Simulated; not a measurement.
# CsGeBr$_{3}$: excitons and shallow donors from band masses and screening

Level of theory: DFT PBE, scalar-relativistic, plane waves, PAW.

Cutoff 420 eV; k points 6×6×6 on the computed 5-atom cell (Γ-centred); Gaussian smearing, width 0.02 eV; no spin polarisation.

Relaxed cell: Pm-3m, a = 5.608 Å, b = 5.608 Å, c = 5.608 Å, α = 90.00°, β = 90.00°, γ = 90.00°, 5 atoms in the primitive cell. Whether it is the stable form of this composition wasn't checked.

The calculation gives a Kohn–Sham gap of 0.75 eV, an electron mass of 0.143 mₑ and a hole mass of 0.0806 mₑ (harmonic means over x, y, z and over the bands degenerate at each edge), and ε∞ = 7.45 (independent particles, mean of the diagonal).

Question: Estimate the binding energy and radius of a Wannier–Mott exciton and of a shallow donor, and say whether the hydrogenic model can hold.

Answer: The reduced mass is μ = mₙmₕ/(mₙ + mₕ) = 0.0515 mₑ, with mₙ and mₕ the band masses. With E_b = 13.606 eV × μ/ε² and a = 0.529 Å × ε/μ (μ in mₑ) the exciton has E_b = 12.6 meV and a = 77 Å. For a donor μ is the electron mass: 35 meV and 28 Å. The exciton's radius is 14 times the shortest lattice vector (5.61 Å), so the continuum picture is reasonable. In a polar crystal the ions screen too, so a state bound more weakly than an optical phonon feels the larger static constant, which lowers the energy and widens the orbit. The other way, the small Kohn–Sham gap and the missing local fields make ε∞ too large and the masses tend to be too light, which underbinds.

Spin-orbit coupling is left out, which matters for the bands of heavy elements.

Symmetry holds off the tilts and polar distortions that many cubic perovskites undergo.

Run times: 3 of the runs behind this (inputs of 5 atoms) needed 5.7 to 53 s of wall time each, on one thread of Intel Xeon Platinum 8488C (Sapphire Rapids). Of these: PBE single point, 42 s. Launch command: `dft run input.yaml --threads 1 --pin off --max-ram 2560MiB --backend cpu --events-out ev --progress --plain --runs-dir out`. The hosts were shared, so the times are rough. The program was a development build.
